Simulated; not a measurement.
Runs of the program on YN. Symmetry: F-43m, No. 216, cubic system. The conventional cell has a = 5.296 Å, b = 5.296 Å, c = 5.296 Å, α = 90.00°, β = 90.00°, γ = 90.00°. Y (site symmetry -43m) has 4 N at 2.29 Å as nearest neighbours. N (site symmetry -43m) is surrounded by 4 Y at 2.29 Å. The cell comes from a database or a generator and needn't be the stable form of this composition.

| task | level | potentials or basis | k mesh | cutoff (eV) | smearing | phonons | basis error allowed | gap on the mesh (eV) | pressure (GPa) |
| --- | --- | --- | --- | --- | --- | --- | --- | --- | --- |
| electric field gradients | PBE | all-electron PAW datasets made for the crystal | 9 × 9 × 9 | 280 | fermi-dirac 0.05 eV | - | - | 2.10 | -1.1 |
| phonons | PBEsol | all-electron PAW datasets made for the crystal | 9 × 9 × 9 | 310 | fermi-dirac 0.05 eV | method dfpt | - | (a) | - |
| single point | PBE | all-electron LAPW, scalar-relativistic | 5 × 5 × 5 | 253 | fermi-dirac 0.03 eV | - | 0.002 eV/atom | 2.24 | -1.0 |
| phonons | PBE | all-electron LAPW, scalar-relativistic | 9 × 9 × 9 | 268 | fermi-dirac 0.05 eV | - | 0.002 eV/atom | 2.10 | - |
| single point | PBE | all-electron LAPW, scalar-relativistic | 5 × 5 × 5 | 253 | fermi-dirac 0.04 eV | - | 0.002 eV/atom | 2.24 | -1.0 |

Alike in all rows: no spin polarisation; cell as given.

**Question.** Estimate the missing entries.

**Answer.** (a) 2.00.

Caveats: an odd mesh through Γ misses points on the zone boundary, where band edges often lie; the program warned that the printed levels may be off, so bands, gaps and densities of states are rough (some runs).

A k mesh can miss the band edges, and the runs leave out spin-orbit coupling on Y.

The runs don't all hold the same shells in valence.

Timing: 5 timed runs behind this took 8.1 s to 2.5 min of wall time each (median 16 s), on one thread of Intel Xeon at 2.5 GHz (Skylake/Cascade Lake). For example: PBE single point (2 runs, 2 atoms), 8.1 to 8.5 s each; PBEsol phonon run, 1.8 min; PBE phonon run, 2.5 min. Launch command: `dft run input.yaml --threads 1 --pin off --max-ram 3072MiB --backend cpu --events-out ev --progress --plain --runs-dir out`. The times give a sense of scale, and aren't a controlled comparison. The hosts were shared, and the program was a development build.
